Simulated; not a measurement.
**The cost of changing the moment of KFeF3 (Pm-3m)**

Computed with an electronic-structure code (plane waves, PAW): PBEsol+U, U = 4.0 eV, J = 0.5 eV (Liechtenstein form) on Fe d, fully localised double counting, collinear spin, scalar-relativistic, 420 eV, PAW set soft_2 (made for PBE), 5×5×5 mesh, Gaussian smearing of 0.05 eV.

```
CELL_PARAMETERS angstrom
4.11980 0.00000 0.00000
0.00000 4.11980 0.00000
0.00000 0.00000 4.11980
ATOMIC_POSITIONS crystal
K 0.50000 0.50000 0.50000
Fe 0.00000 0.00000 0.00000
F 0.50000 0.00000 0.00000
F 0.00000 0.50000 0.00000
F 0.00000 0.00000 0.50000
```

The structure is that of a cell as deposited in COD, unrelaxed.

Cell and atoms stay fixed. The reference is a free state that was started with parallel moments (start: natural orbitals of the symmetric run filled by rank) and keeps them. It has 6 d electrons in filled orbitals, 4 of them unpaired, the high-spin filling, a gap of 2.40 eV and a whole-number cell moment of 4 μB, as a collinear insulator must have; cell moment 4.00 μB, site moments in spheres Fe 3.45; F 0.05, 0.07 μB, shell filling Fe 5↑ 1↓, 6.22 e. A natural orbital (eigenvector of a shell's occupation matrix) is counted as filled above 0.75 (0.9 in a metal) and as partly filled from 0.35 up to that; ↑ and ↓ are the spin channels. The formal moment from which the starts were built is 4 μB a cell. The total moment M = N↑ − N↓ was then locked, each spin with its own Fermi level. Locks at 70 % of the formal moment or more started from the reference's natural orbitals, filled by rank with the formal electron count; the others from atoms with scaled moments, and the lock at zero from atoms without moments.

```tsv
M (μB/cell)	ΔE (meV/atom)	ΔE (eV/cell)	site moments (μB)	shell filling	E_F↑ − E_F↓ (eV)	flags
0.00	401.4	2.01	under 0.05	Fe 3↑ 3↓, 6.44 e	–	–
1.00	550.0	2.75	Fe 0.93	Fe 3↑(+2 partly) 0↓(+3 partly), 6.49 e	0.67	–
2.00	544.8	2.72	Fe 1.84	Fe 3↑(+2 partly) 0↓(+3 partly), 6.49 e	-0.83	–
3.60	120.2	0.60	Fe 3.16; F 0.07	Fe 4↑(+1 partly) 1↓, 6.29 e	-3.10	–
```

ΔE counts from the reference.

Turning one electron's spin changes M by 2 μB. From the reference, going to 3.60 μB turns 0.20 electrons from spin up to down and costs 0.60 eV, or 3.00 eV per electron turned. In a gapped state the first turned electron must leave a filled band of one spin for an empty band of the other, so E(M) has a kink at the free moment. Where both spins are metallic, the slope dE/dM is half the difference of the two Fermi levels, -1.55 eV/μB at M = 3.60 μB. A straight line of that slope from the reference gives 1.55 × 0.40 = 0.621 eV, against 0.601 eV found, near that line and not at half of it as for a parabola: the mark of a kink.

At M = 0.00, 1.00, 2.00 μB the count of filled and partly filled orbitals of each spin differs from the reference's, which may be the change of moment itself or a change of state.

At M = 3.60 μB the count differs too, but no natural occupation moves by as much as 0.2: one crosses a counting threshold, which lies higher in a metal.

Another start reached a free state with its large moments parallel 2.4 meV/atom below the reference (cell moment 4.00 μB, filling Fe 5↑ 1↓, 6.22 e), so the reference is metastable.

For M = 2.00 μB: The Hubbard term of the energy is 0.41 eV per cell in the reference and 2.19 eV in the locked state. Of the difference of 2.72 eV per cell, the Hubbard term gives 1.78 eV and all other terms 0.94 eV. The other terms are taken on each state's own density, so they aren't the result of a run without U.

Holding the site moments themselves (in spheres) instead: Fe2 3.28 μB lies at 33.7 meV/atom.

With one Fe ion in the cell, Fe moments can't oppose each other.

The points needn't share one orbital state, so they needn't lie on one smooth curve, and those on the reference's branch are metastable like it. For metallic states the mesh is coarse, so energy differences carry some meV/atom. The value of U was drawn from a range and not derived for this compound; another value can change gaps, moments and the order of states. Gaps are Kohn–Sham gaps over the k-mesh alone and may be smaller between its points. Site moments are integrated in small spheres and here fall short of the shell's N↑ − N↓.

Run times: 11 timed runs behind this (inputs of 5 atoms) needed 0.8 to 14 s of wall time each (median 1.4 s), on 4 threads of Intel Xeon 6975P-C (Granite Rapids). Launch command: `dft run input.yaml --threads 4 --pin off --max-ram 6144MiB --backend cpu --events-out ev --progress --plain --runs-dir out`. The hosts were shared with other jobs. The program was a development build.
